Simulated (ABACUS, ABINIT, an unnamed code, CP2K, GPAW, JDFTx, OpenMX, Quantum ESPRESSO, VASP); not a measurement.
# PtS2: programs and potentials compared

```xyz
3
Lattice="3.5432 0.0000 0.0000 -1.7716 3.0685 0.0000 0.0000 0.0000 5.0388" Properties=species:S:1:pos:R:3 pbc="T T T"
Pt    0.0095   -0.0200    0.0506
S     1.7774    1.0159    3.8884
S    -0.0024    2.0604    1.1809
```

Atoms were shifted at random by some hundredths of an Å from the given cell, which wasn't relaxed again for these runs.

Alike in all runs: task single point; functional PBE; k mesh 9 × 9 × 5; occupations fermi-dirac, width 0.05 eV; no spin polarisation; no spin-orbit coupling. Pressure is positive in compression and, in plane waves, holds the error of the finite cutoff, which the unnamed code's Pulay term estimates and takes out.

```tsv
program and potentials	plane-wave cutoff (eV)	notes	pressure (GPa)	largest force (eV/Å)	energy over the undisturbed cell (meV/atom)
GPAW, GPAW PAW data sets (gpaw-data 1.2.1)	600	9.33 valence electrons an atom on average	9.96	1.423	-9.46
ABINIT, JTH PAW PBE v2.0	544	7.33 valence electrons an atom on average	10.52	1.499	-10.30
CP2K, POTENTIAL_UZH Pt GTH-PBE-q18, S GTH-PBE-q6; TZVP-MOLOPT-PBE-GTH basis	-	atomic basis; 10 valence electrons an atom on average	10.54	1.552	-10.81
unnamed code, unnamed-code PAW (earlier soft set)	420	10 valence electrons an atom on average; Pulay term of +0.05 GPa included	9.82	1.388	-8.96
OpenMX, OpenMX 2013 PBE set, Pt7.0-s3p2d2f1, S7.0-s2p2d1f1, grid cutoff 400 Ry	-	atomic basis; 9.33 valence electrons an atom on average	12.57	1.766	-13.43
ABACUS, PseudoDojo NC SR 0.4.1 PBE standard, plane waves	1143	10 valence electrons an atom on average	9.62	1.375	-8.75
Quantum ESPRESSO, SSSP 1.3 efficiency PBE	748	9.33 valence electrons an atom on average	9.58	1.378	-8.81
VASP, PBE PAW files Pt, S, 520 eV	520	7.33 valence electrons an atom on average	9.31	1.347	-
JDFTx, PseudoDojo-SR-PBE-0.5-standard	1143	10 valence electrons an atom on average	9.63	1.375	-8.77
```

Force on atom 3 (S), eV/Å:

```json
{"program and potentials": "GPAW, GPAW PAW data sets (gpaw-data 1.2.1)", "x": "0.147", "y": "-0.387", "z": "1.362"}
{"program and potentials": "ABINIT, JTH PAW PBE v2.0", "x": "0.152", "y": "-0.401", "z": "1.436"}
{"program and potentials": "CP2K, POTENTIAL_UZH Pt GTH-PBE-q18, S GTH-PBE-q6; TZVP-MOLOPT-PBE-GTH basis", "x": "0.155", "y": "-0.409", "z": "1.489"}
{"program and potentials": "unnamed code, unnamed-code PAW (earlier soft set)", "x": "0.147", "y": "-0.387", "z": "1.325"}
{"program and potentials": "OpenMX, OpenMX 2013 PBE set, Pt7.0-s3p2d2f1, S7.0-s2p2d1f1, grid cutoff 400 Ry", "x": "0.167", "y": "-0.435", "z": "1.703"}
{"program and potentials": "ABACUS, PseudoDojo NC SR 0.4.1 PBE standard, plane waves", "x": "0.146", "y": "-0.386", "z": "1.312"}
{"program and potentials": "Quantum ESPRESSO, SSSP 1.3 efficiency PBE", "x": "0.146", "y": "-0.386", "z": "1.314"}
{"program and potentials": "VASP, PBE PAW files Pt, S, 520 eV", "x": "0.146", "y": "-0.385", "z": "1.282"}
{"program and potentials": "JDFTx, PseudoDojo-SR-PBE-0.5-standard", "x": "0.146", "y": "-0.386", "z": "1.312"}
```

The pressure spans 9.31 (VASP, PBE PAW files Pt, S, 520 eV) to 12.57 GPa (OpenMX, OpenMX 2013 PBE set, Pt7.0-s3p2d2f1, S7.0-s2p2d1f1, grid cutoff 400 Ry). Rows in atomic bases carry the error of their basis and grid, which can be large.

The functional is the same throughout but for its coding, so the spread measures potentials, basis and numerics; runs on potential files found faulty are left out.

All the programs describe a compressed cell whose sulfur layer sits too close to the platinum plane: the force on atom 3 points mainly outward along z, so Pt–S repulsion outweighs the covalent attraction. The negative energies, where given, fit this, since the random shifts probably relieved part of that strain; they don't mean that disorder stabilises PtS2.

Pressure, largest force and energy gain rise together almost throughout, with Quantum ESPRESSO slightly out of order. The z force varies proportionally more than the in-plane components, which suggests that the potentials and bases differ chiefly in their preferred Pt–S layer thickness. Valence count alone doesn't explain the spread, as VASP and ABINIT both treat 7.33 electrons an atom yet give 9.31 and 10.52 GPa. The close match of ABACUS and JDFTx with related PseudoDojo potentials points to the potentials rather than the plane-wave codes. A scalar pressure can't show how much of the compression lies within the layers and how much between them.

Time and hardware:

- unnamed code: 11 s of wall time on 1 thread of an Intel Xeon at 2.3 GHz, started by `dft run input.yaml --threads 1 --pin off --max-ram 3584MiB --backend cpu --events-out ev --progress --plain --runs-dir out`.
- GPAW: on 1 thread of an Arm Neoverse V2, started by `OMP_NUM_THREADS=1 python run.py`.
- ABINIT: on 1 thread of an Arm Neoverse V1, started by `abinit run.abi > log 2>&1`.
- CP2K: on 1 thread of an Arm Neoverse V2, started by `OMP_NUM_THREADS=1 cp2k.psmp -i pts2_scf.inp -o pts2_scf.out`.
- OpenMX: on 1 thread of an Arm Neoverse V2, started by `openmx PtS2.dat -nt 1 > PtS2.std`.
- ABACUS: on 4 cores (one MPI rank each) of an Intel Xeon Gold 6455B (Sapphire Rapids), started by `OMP_NUM_THREADS=1 mpirun -np 4 abacus > log`.
- Quantum ESPRESSO: on 1 thread of an Arm Neoverse V1, started by `OMP_NUM_THREADS=1 pw.x -in pw.in > pw.out`.
- VASP: on 1 core of an Intel Xeon Platinum 8559C (Emerald Rapids), started by `mpirun -np 1 vasp_std > vasp.out`.
- JDFTx: on 1 thread of an Arm Neoverse V1, started by `jdftx -c 1 -i PtS2.in -o PtS2.out`.

Each run was timed once on a host shared with other jobs, which can slow it. A time includes anything else that the run computed. The unnamed code was a development build. Quantum ESPRESSO was version 7.5.
